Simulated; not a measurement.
The system is CrAgO2.

```
CELL_PARAMETERS angstrom
1.49250 0.86170 6.17000
-1.49250 0.86170 6.17000
0.00000 -1.72339 6.17000
ATOMIC_POSITIONS crystal
Ag 0.00000 0.00000 0.00000
Cr 0.50000 0.50000 0.50000
O 0.88810 0.88810 0.88810
O 0.11190 0.11190 0.11190
```

Program: an electronic-structure code. Alike in all runs: task band structure; potentials or basis built-in PAW; spin collinear, ferromagnetic start; cell as given; k mesh 10 × 10 × 10; smearing fermi-dirac 0.05 eV.

Problem. Order these runs on this cell by their band gap on the k mesh, lowest first.
A. level LDA; cutoff (eV) 420
B. level PBEsol; cutoff (eV) 420
C. level r2SCAN; cutoff (eV) 500

Solution. A (0.34 eV), B (0.50 eV), C (1.43 eV).

Caveats: a cell with one magnetic atom can't hold antiferromagnetic order, which such compounds often take; the magnetic or orbital state may not be the lowest (some runs).

Timing: 3 timed runs behind this (inputs of 4 atoms) took 13 to 31 s of wall time each, on 2 threads of AMD EPYC 7R43 (Zen 3). The hosts were shared with other jobs. The program was a development build.
